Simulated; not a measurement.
# Relaxing TaP

Theory: DFT PBE, scalar-relativistic, plane waves, PAW. Cutoff 420 eV, Γ-centred k mesh, Gaussian smearing, no spin polarisation in the final step.

The start is a database structure of TaP, space group I4_1/amd (No. 141).

```
CELL_PARAMETERS angstrom
-1.66500 1.66500 5.69500
1.66500 -1.66500 5.69500
1.66500 1.66500 -5.69500
ATOMIC_POSITIONS crystal
Ta 0.00000 0.00000 0.00000
Ta 0.75000 0.25000 0.50000
P 0.50000 0.50000 0.00000
P 0.25000 0.75000 0.50000
```

Steps on the 8×8×8 mesh (4 atoms). 6 of 6 steps are shown, and the free energy counts from the last. Trial steps that were taken back and renewals of the plane-wave basis can be among the rows.

```csv
step,ΔF (meV/atom),V (Å³/atom),P (GPa)
1,204.4,15.79,18.27
2,20.4,16.23,1.46
3,5.3,15.58,4.32
4,0.8,15.96,0.51
5,0.6,15.97,-0.03
6,0.0,15.97,0.01
```

A final relaxation ran on a 18×18×18 mesh. The relaxed crystal, I4_1/amd (No. 141):

```
Ta P
1.0
    -1.75205    1.75205    5.21166
     1.75205   -1.75205    5.21166
     1.75205    1.75205   -5.21166
Ta P
2 2
Cartesian
  0.0000 0.0000 0.0000
  0.0000 1.7521 2.6058
  0.0000 0.0000 5.2117
  1.7521 0.0000 2.6058
```

```json
{
  "Volume per atom": "16.00 Å³",
  "Density": "11.00 g/cm³",
  "Energy over the elements": "-0.28 eV/atom",
  "Gap on the 18×18×18 mesh": "0 eV (a metal)"
}
```

The zero of energy is the elements' standard structures at the same level; no fitted shifts are applied.

The final run used a 18×18×18 mesh on its 4-atom cell and 0.10 eV smearing. For metals, differences of a few meV/atom aren't resolved. Spin–orbit coupling is left out.

A structure relaxed within its symmetry needn't be a true minimum.

Cost: 5 timed runs behind this took 4.7 s to 2.8 min of wall time each (median 5.6 s), on one thread (processor not recorded). Among them: PBE single point, 4.7 s; PBE cell relaxation (2 runs), 26 s to 2.8 min each. Launch command of the longest: `dft run input.yaml --threads 1 --pin off --max-ram 2560MiB --backend cpu --events-out ev --progress --plain --runs-dir out`. The times give a sense of scale, and aren't a controlled comparison. The program was a development build.
